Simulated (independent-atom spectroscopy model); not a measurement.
**KAgSe: neutron scattering length density**

Material: KAgSe, density 4.839 g/cm³ (from a cell in the Crystallography Open Database). Computed from tabulated neutron scattering lengths and cross sections; absorption goes as the wavelength, and magnetic scattering is left out.

Wavelength 1.798 Å.

| Item | Value |
| --- | --- |
| Scattering length density | 2.27 × 10⁻⁶ Å⁻² |
| Critical q | 0.0107 Å⁻¹ |
| Absorption coefficient | 0.994 cm⁻¹ |
| Incoherent coefficient | 0.0151 cm⁻¹ |
| N × coherent cross section (no crystal structure) | 0.182 cm⁻¹ |
| 1/e length, absorption and incoherent | 9.91 mm |
| X-ray scattering length density at Cu Kα (rₑNΣf₁, Henke) | 36.3 × 10⁻⁶ Å⁻² |
